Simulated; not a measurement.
All numbers below come from DFT PBE, scalar-relativistic, plane waves, PAW.

Cutoff 420 eV; k points 10×10×10 on the computed 4-atom cell (Γ-centred); Gaussian smearing, width 0.10 eV; no spin polarisation.

```xyz
4
Lattice="-0.1041 3.4444 3.6169 3.4170 -0.0368 3.5497 3.4760 3.4362 -0.0959" Properties=species:S:1:pos:R:3 pbc="T T T"
Li   -0.0863   -0.1370   -0.0171
Li    1.7603    1.8914    1.8440
In    3.3257    3.4611    3.5375
In    5.1836    5.0501    5.2417
```

Problem. Is this geometry at equilibrium? Which atom feels the largest force?

Solution. It isn't. Atom 4 (In) feels (-0.39, 0.33, -0.02) eV/Å, 0.513 eV/Å in size.

Problem. Give all forces and the stress.

Solution.
```json
{"atom": "Li1", "Fx": "0.140", "Fy": "0.163", "Fz": "0.031"}
{"atom": "Li2", "Fx": "-0.166", "Fy": "-0.275", "Fz": "-0.126"}
{"atom": "In3", "Fx": "0.417", "Fy": "-0.218", "Fz": "0.113"}
{"atom": "In4", "Fx": "-0.392", "Fy": "0.330", "Fz": "-0.018"}
```
Stress (GPa, compression positive):
```
-1.50  0.39  1.12
 0.39 -0.83  0.03
 1.12  0.03 -1.10
```

Time and hardware: the PBE single point behind this (4 atoms in its input) needed 78 s (wall time) on one thread (processor not recorded). The program was a development build.
